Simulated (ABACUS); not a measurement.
# SrC2 (I4/mmm) in ABACUS: equation of state

How stiff is SrC2 in PBEsol, and what volume does it want? The cell is scaled to several volumes.

All numbers are computed with ABACUS 3.10.1; they aren't measurements. Logs are shortened: lines on timing, memory, paths and dates and some standing lists are left out, and cuts for length are marked.

### 1 The structure

The structure is tetragonal, space group I4/mmm (No. 139). Conventional cell: a = 4.114 Å, b = 4.114 Å, c = 6.766 Å, α = 90.00°, β = 90.00°, γ = 90.00°. Sr (site symmetry 4/mmm) is surrounded by 10 C at 2.79 to 2.97 Å. C (site symmetry 4mm) has 1 C at 1.19 Å as nearest neighbours.

### 2 Equation of state, PBEsol, 17.94 Å³/atom (volume scaled by 0.94)

Input file INPUT:

```
INPUT_PARAMETERS
suffix              SrC2
calculation         scf
basis_type          pw
pseudo_dir          ./
symmetry            1
dft_functional      pbesol
ecutwfc             82
pseudo_rcut         7
nspin               1
nbands              13
ks_solver           dav
smearing_method     fd
smearing_sigma      0.00367493
scf_thr             1e-08
scf_nmax            100
mixing_type         broyden
mixing_beta         0.7
cal_force           1
cal_stress          1
kpar                4
```

Input file STRU:

```
ATOMIC_SPECIES
Sr 87.6200 Sr.upf
C 12.0110 C.upf

LATTICE_CONSTANT
1.8897261246

LATTICE_VECTORS
-2.0151555635 2.0151555635 3.3139398058
2.0151555635 -2.0151555635 3.3139398058
2.0151555635 2.0151555635 -3.3139398058

ATOMIC_POSITIONS
Direct

Sr
0.0
1
0.0000000000 0.0000000000 0.0000000000 1 1 1

C
0.0
2
0.5880000000 0.5880000000 0.0000000000 1 1 1
0.4120000000 0.4120000000 0.0000000000 1 1 1
```

Input file KPT:

```
K_POINTS
0
Gamma
9 9 9 0 0 0
```

Potentials or basis: PseudoDojo NC SR 0.4.1 PBEsol standard, plane waves.

On the command line:

```
$ OMP_NUM_THREADS=1 mpirun -np 4 abacus > log
```

running log:

```text
ABACUS v3.10.1

               Atomic-orbital Based Ab-initio Computation at UStc

 ------------------------------------------------------------------------------------

 READING GENERAL INFORMATION
                           global_out_dir = OUT.SrC2/
                           global_in_card = INPUT
                               pseudo_dir = ./
                              orbital_dir =
                                    DSIZE = 4
                                    GSIZE = 1

 READING UNITCELL INFORMATION
                                    ntype = 2
                  lattice constant (Bohr) = 1.88973
              lattice constant (Angstrom) = 1

 READING ATOM TYPE 1
                               atom label = Sr
                      L=0, number of zeta = 1
                      L=1, number of zeta = 1
                      L=2, number of zeta = 1
             number of atom for this type = 1

 READING ATOM TYPE 2
                               atom label = C
                      L=0, number of zeta = 1
                      L=1, number of zeta = 1
                      L=2, number of zeta = 1
             number of atom for this type = 2

                        TOTAL ATOM NUMBER = 3
DIRECT COORDINATES
    atom                   x                   y                   z     mag                  vx                  vy                  vz
taud_Sr1            0.0000000000        0.0000000000        0.0000000000  0.0000        0.0000000000        0.0000000000        0.0000000000
taud_C1            0.5880000000        0.5880000000        0.0000000000  0.0000        0.0000000000        0.0000000000        0.0000000000
taud_C2            0.4120000000        0.4120000000        0.0000000000  0.0000        0.0000000000        0.0000000000        0.0000000000

                          Volume (Bohr^3) = 363.261
                             Volume (A^3) = 53.8296

 Lattice vectors: (Cartesian coordinate: in unit of a_0)
             -2.01516            +2.01516            +3.31394
             +2.01516            -2.01516            +3.31394
             +2.01516            +2.01516            -3.31394
 Reciprocal vectors: (Cartesian coordinate: in unit of 2 pi/a_0)
                   +0            +0.24812           +0.150878
             +0.24812                  +0           +0.150878
             +0.24812            +0.24812                  +0
 The esolver type has been set to : ksdft_pw

                PAO radial cut off (Bohr) = 7

 Read in pseudopotential file is Sr.upf
                     pseudopotential type = NC
          exchange-correlation functional = PBESOL
                 nonlocal core correction = 1
                        valence electrons = 10
                                     lmax = 2
                           number of zeta = 3
[... 7 lines left out ...]
                PAO radial cut off (Bohr) = 7

 Read in pseudopotential file is C.upf
                     pseudopotential type = NC
          exchange-correlation functional = PBESOL
                 nonlocal core correction = 1
                        valence electrons = 4
                                     lmax = 1
                           number of zeta = 2
                     number of projectors = 4
                           L of projector = 0
                           L of projector = 0
                           L of projector = 1
                           L of projector = 1
     initial pseudo atomic orbital number = 13

 SETUP THE ELECTRONS NUMBER
            electron number of element Sr = 10
      total electron number of element Sr = 10
             electron number of element C = 4
       total electron number of element C = 8
            AUTOSET number of electrons:  = 18
                           occupied bands = 9
                                   NBANDS = 13
                                   NLOCAL = 27

%%%%%%%%%%%%%%%%%%%%%%%%%%%%%%%%%%%%%%%%%%%%%%%%%%%%%%%%%%%%%%%%%%%%%%%%%%%%%%%%%%%%%%%%%%%%%%%%%%%%%%%%%%
 Warning: the number of valence electrons in pseudopotential > 2 for Sr: [Kr] 5s2
 Pseudopotentials with additional electrons can yield (more) accurate outcomes, but may be less efficient.
 If you're confident that your chosen pseudopotential is appropriate, you can safely ignore this warning.
%%%%%%%%%%%%%%%%%%%%%%%%%%%%%%%%%%%%%%%%%%%%%%%%%%%%%%%%%%%%%%%%%%%%%%%%%%%%%%%%%%%%%%%%%%%%%%%%%%%%%%%%%%

 SETUP THE PLANE WAVE BASIS
 energy cutoff for charge/potential (unit:Ry) = 328
            fft grid for charge/potential = [ 48, 48, 48 ]
                        fft grid division = [ 1, 1, 1 ]
        big fft grid for charge/potential = [ 48, 48, 48 ]
                                     nbxx = 110592
                                     nrxx = 110592

 SETUP PLANE WAVES FOR CHARGE/POTENTIAL
                    number of plane waves = 36361
                         number of sticks = 1755

 PARALLEL PW FOR CHARGE/POTENTIAL
     PROC   COLUMNS(POT)             PW
        1           1755          36361
[... 58 lines left out ...]
                        ROTATION MATRICES = 16
                               nkstot_ibz = 75
K-POINTS REDUCTION ACCORDING TO SYMMETRY
     IBZ    DIRECT_X    DIRECT_Y    DIRECT_Z  WEIGHT  ibz2bz
       1  0.00000000  0.00000000  0.00000000  0.0014       0
       2 -0.11111111  0.00000000  0.11111111  0.0110       1
       3 -0.22222222  0.00000000  0.22222222  0.0110       2
       4 -0.33333333  0.00000000  0.33333333  0.0110       3
       5 -0.44444444  0.00000000  0.44444444  0.0110       4
       6  0.11111111  0.11111111 -0.22222222  0.0110      10
[... 22 lines left out ...]
      29 -0.11111111  0.11111111  0.11111111  0.0055      98
      30  0.22222222  0.22222222  0.44444444  0.0110     101
[... 45 further k points ...]

                               nkstot now = 75
[... K-POINTS DIRECT COORDINATES: 75 rows ...]

           k-point number in this process = 19
       minimum distributed K point number = 18
[... stars of the k points ...]

[... K-POINTS CARTESIAN COORDINATES: 19 rows ...]

[... K-POINTS DIRECT COORDINATES: 19 rows ...]

 SETUP PLANE WAVES FOR WAVE FUNCTIONS
     energy cutoff for wavefunc (unit:Ry) = 82
              fft grid for wave functions = [ 48, 48, 48 ]
                    number of plane waves = 6059
                         number of sticks = 531

 PARALLEL PW FOR WAVE FUNCTIONS
     PROC   COLUMNS(POT)             PW
        1            531           6059
 --------------- sum -------------------
        1            531           6059

 SETUP NONLOCAL PSEUDOPOTENTIALS IN PLANE WAVE BASIS
 Sr non-local projectors:
 projector 1 L=0
 projector 2 L=0
 projector 3 L=1
 projector 4 L=1
 projector 5 L=2
 projector 6 L=2
 C non-local projectors:
 projector 1 L=0
 projector 2 L=0
 projector 3 L=1
 projector 4 L=1
      TOTAL NUMBER OF NONLOCAL PROJECTORS = 34

 Init Non-Local PseudoPotential table :
 Init Non-Local-Pseudopotential done.

                                     npwx = 4567

 Make real space PAO into reciprocal space.
       max mesh points in Pseudopotential = 701
     dq(describe PAO in reciprocal space) = 0.01
                                    max q = 1091

 number of pseudo atomic orbitals for Sr is 3
WARNING: norm of atomic wavefunction # 3 of atomic type Sr is 0.96965, renormalized

 number of pseudo atomic orbitals for C is 2
WARNING: norm of atomic wavefunction # 1 of atomic type C is 0.999989, renormalized
WARNING: norm of atomic wavefunction # 2 of atomic type C is 0.999526, renormalized

 -------------------------------------------
 SELF-CONSISTENT
 -------------------------------------------
                                 init_chg = atomic

 PW ALGORITHM --------------- ION=   1  ELEC=   1--------------------------------

 Density error is 0.844016686909
                          Error Threshold = 0.01
----------------------------------------------------------
     Energy           Rydberg                 eV
----------------------------------------------------------
 E_KohnSham     -92.1184187945       -1253.3353863556
 E_Harris       -90.2707745559       -1228.1968968343
 E_Fermi        0.3489874496         4.7482178449
----------------------------------------------------------
[... 63 lines left out ...]
 Density error is 3.04122940565e-09
                          Error Threshold = 4.92176671612e-10
----------------------------------------------------------
     Energy           Rydberg                 eV
----------------------------------------------------------
 E_KohnSham     -92.3683365193       -1256.7356914446
 E_KS(sigma->0) -92.3683365193       -1256.7356914437
 E_Harris       -92.3681836022       -1256.7336109001
 E_band         -7.5490435484        -102.7100067080
 E_one_elec     -17.6509743722       -240.1538267139
 E_Hartree      15.8748568981        215.9885087489
 E_xc           -25.1061896626       -341.5872344802
 E_Ewald        -65.4860293825       -890.9831389977
 E_entropy(-TS) -0.0000000001        -0.0000000017
 E_descf        0.0000000000         0.0000000000
 E_exx          0.0000000000         0.0000000000
 E_Fermi        0.4483023595         6.0994665157
----------------------------------------------------------

 charge density convergence is achieved
 final etot is -1256.7356914 eV
 EFERMI = 6.0994665157 eV

 STATE ENERGY(eV) AND OCCUPATIONS    NSPIN == 1
 1/19 kpoint (Cartesian) = 0.0000 0.0000 0.0000 (4547 pws)
       1       -27.7222     0.00274348
       2       -9.73484     0.00274348
       3       -9.73484     0.00274348
       4       -9.60844     0.00274348
       5       -7.68923     0.00274348
       6        2.90220     0.00274348
       7        3.30808     0.00274348
       8        3.97480     0.00274348
       9        3.97480     0.00274348
      10        8.95468    4.34705e-28
      11        8.95468    4.34705e-28
      12        10.7820    5.83569e-44
      13        15.0610    3.97628e-81
[... 61 lines left out ...]
 6/19 kpoint (Cartesian) = -0.027569 -0.027569 0.033528 (4545 pws)
       1       -27.7163      0.0219479
       2       -9.86516      0.0219479
       3       -9.76480      0.0219479
       4       -9.64045      0.0219479
       5       -7.50297      0.0219479
       6        2.22565      0.0219479
       7        3.48893      0.0219479
       8        3.83667      0.0219479
       9        4.21070      0.0219479
      10        8.92982    5.71815e-27
      11        9.78091    2.31619e-34
      12        10.0669    7.60493e-37
      13        11.3268    8.65148e-48

[... levels at 13 further k points ...]

------------------------------------------------------------------------------------------
 TOTAL-FORCE (eV/Angstrom)
------------------------------------------------------------------------------------------
                       Sr1         0.0000000000         0.0000000000         0.0000000000
                        C1         0.0000000000         0.0000000000         9.5788964311
                        C2         0.0000000000         0.0000000000        -9.5788964311
------------------------------------------------------------------------------------------

----------------------------------------------------------------
 TOTAL-STRESS (KBAR)
----------------------------------------------------------------
         2.8487971794        -0.0000000000        -0.0000000000
        -0.0000000000         2.8487971794         0.0000000000
         0.0000000000         0.0000000000       344.0293847321
----------------------------------------------------------------
 TOTAL-PRESSURE: 116.575660 KBAR

 --------------------------------------------
 !FINAL_ETOT_IS -1256.7356914446133942 eV
 --------------------------------------------
```

Wall time 12 s (4 MPI ranks of Intel Xeon 6975P-C (Granite Rapids), shared host); peak memory 0.44 GiB.

Results:

| Quantity | Value |
| --- | --- |
| Free energy | -1256.7357 eV |
| Pressure | 11.7 GPa |
| Largest force | 9.579 eV/Å |
| Band gap on the k mesh | 1.74 eV, indirect (least direct gap 2.56 eV) |

Caveat: an odd mesh through Γ misses points on the zone boundary, where band edges often lie; forces of over 1 eV/Å show positions far from the minimum, so gaps and moduli don't describe the material at rest.

### 3 Equation of state, PBEsol, 18.32 Å³/atom (volume scaled by 0.96)

INPUT is that of step 2.

STRU: that of step 2 with these lines changed.

```diff
@@ -8,5 +8,5 @@
 LATTICE_VECTORS
--2.0151555635 2.0151555635 3.3139398058
-2.0151555635 -2.0151555635 3.3139398058
-2.0151555635 2.0151555635 -3.3139398058
+-2.0293472675 2.0293472675 3.3372781790
+2.0293472675 -2.0293472675 3.3372781790
+2.0293472675 2.0293472675 -3.3372781790
```

KPT is that of step 2.

Potentials or basis: PseudoDojo NC SR 0.4.1 PBEsol standard, plane waves.

On the command line:

```
$ OMP_NUM_THREADS=1 mpirun -np 4 abacus > log
```

Run time: 13 s. Hardware: 4 MPI ranks of Intel Xeon 6975P-C (Granite Rapids), shared host; peak memory 0.44 GiB.

The run converged. Its results:

* Free energy: -1256.8108 eV
* Pressure: 9.3 GPa
* Largest force: 8.617 eV/Å
* Band gap on the k mesh: 1.78 eV, indirect (least direct gap 2.58 eV)

Caveat: an odd mesh through Γ misses points on the zone boundary, where band edges often lie; forces of over 1 eV/Å show positions far from the minimum, so gaps and moduli don't describe the material at rest.

### 4 Equation of state, PBEsol, 18.71 Å³/atom (volume scaled by 0.98)

INPUT is that of step 3.

STRU: that of step 3 with these lines changed.

```diff
@@ -8,5 +8,5 @@
 LATTICE_VECTORS
--2.0293472675 2.0293472675 3.3372781790
-2.0293472675 -2.0293472675 3.3372781790
-2.0293472675 2.0293472675 -3.3372781790
+-2.0433432082 2.0433432082 3.3602946179
+2.0433432082 -2.0433432082 3.3602946179
+2.0433432082 2.0433432082 -3.3602946179
```

KPT is that of step 3.

On the command line:

```
$ OMP_NUM_THREADS=1 mpirun -np 4 abacus > log
```

Run time: 16 s. Hardware: 4 MPI ranks of Intel Xeon 6975P-C (Granite Rapids), shared host; peak memory 0.48 GiB.

Results (log left out):

```yaml
Free_energy: -1256.8700 eV
Pressure: 7.2 GPa
Largest_force: 7.709 eV/Å
Band_gap_on_the_k_mesh: 1.81 eV, indirect (least direct gap 2.60 eV)
```

Caveat: an odd mesh through Γ misses points on the zone boundary, where band edges often lie; forces of over 1 eV/Å show positions far from the minimum, so gaps and moduli don't describe the material at rest.

### 5 Equation of state, PBEsol, 19.09 Å³/atom

INPUT is that of step 4.

STRU: that of step 4 with these lines changed.

```diff
@@ -8,5 +8,5 @@
 LATTICE_VECTORS
--2.0433432082 2.0433432082 3.3602946179
-2.0433432082 -2.0433432082 3.3602946179
-2.0433432082 2.0433432082 -3.3602946179
+-2.0571500000 2.0571500000 3.3830000000
+2.0571500000 -2.0571500000 3.3830000000
+2.0571500000 2.0571500000 -3.3830000000
```

KPT is that of step 4.

On the command line:

```
$ OMP_NUM_THREADS=1 mpirun -np 4 abacus > log
```

Wall time 15 s (4 MPI ranks of Intel Xeon 6975P-C (Granite Rapids), shared host); peak memory 0.48 GiB.

The run converged. Its results:

| Item | Value |
| --- | --- |
| Free energy | -1256.9145 eV |
| Pressure | 5.2 GPa |
| Largest force | 6.851 eV/Å |
| Band gap on the k mesh | 1.84 eV, indirect (least direct gap 2.61 eV) |

Caveat: an odd mesh through Γ misses points on the zone boundary, where band edges often lie; forces of over 1 eV/Å show positions far from the minimum, so gaps and moduli don't describe the material at rest.

### 6 Equation of state, PBEsol, 19.47 Å³/atom (volume scaled by 1.02)

INPUT is that of step 5.

STRU: that of step 5 with these lines changed.

```diff
@@ -8,5 +8,5 @@
 LATTICE_VECTORS
--2.0571500000 2.0571500000 3.3830000000
-2.0571500000 -2.0571500000 3.3830000000
-2.0571500000 2.0571500000 -3.3830000000
+-2.0707739070 2.0707739070 3.4054046264
+2.0707739070 -2.0707739070 3.4054046264
+2.0707739070 2.0707739070 -3.4054046264
```

KPT is that of step 5.

Potentials or basis: PseudoDojo NC SR 0.4.1 PBEsol standard, plane waves.

On the command line:

```
$ OMP_NUM_THREADS=1 mpirun -np 4 abacus > log
```

Run time: 16 s. Hardware: 4 MPI ranks of Intel Xeon 6975P-C (Granite Rapids), shared host; peak memory 0.48 GiB.

It converged, with:

```yaml
Free_energy: -1256.9456 eV
Pressure: 3.4 GPa
Largest_force: 6.039 eV/Å
Band_gap_on_the_k_mesh: 1.87 eV, indirect (least direct gap 2.63 eV)
```

Caveat: an odd mesh through Γ misses points on the zone boundary, where band edges often lie; forces of over 1 eV/Å show positions far from the minimum, so gaps and moduli don't describe the material at rest.

### 7 Equation of state, PBEsol, 19.85 Å³/atom (volume scaled by 1.04)

INPUT is that of step 6.

STRU: that of step 6 with these lines changed.

```diff
@@ -8,5 +8,5 @@
 LATTICE_VECTORS
--2.0707739070 2.0707739070 3.4054046264
-2.0707739070 -2.0707739070 3.4054046264
-2.0707739070 2.0707739070 -3.4054046264
+-2.0842208676 2.0842208676 3.4275182631
+2.0842208676 -2.0842208676 3.4275182631
+2.0842208676 2.0842208676 -3.4275182631
```

KPT is that of step 6.

On the command line:

```
$ OMP_NUM_THREADS=1 mpirun -np 4 abacus > log
```

Run time: 15 s. Hardware: 4 MPI ranks of Intel Xeon 6975P-C (Granite Rapids), shared host; peak memory 0.48 GiB.

The run converged. Its results:

* Free energy: -1256.9647 eV
* Pressure: 1.8 GPa
* Largest force: 5.272 eV/Å
* Band gap on the k mesh: 1.90 eV, indirect (least direct gap 2.64 eV)

Caveat: an odd mesh through Γ misses points on the zone boundary, where band edges often lie; forces of over 1 eV/Å show positions far from the minimum, so gaps and moduli don't describe the material at rest.

[end of part 1 of 2]
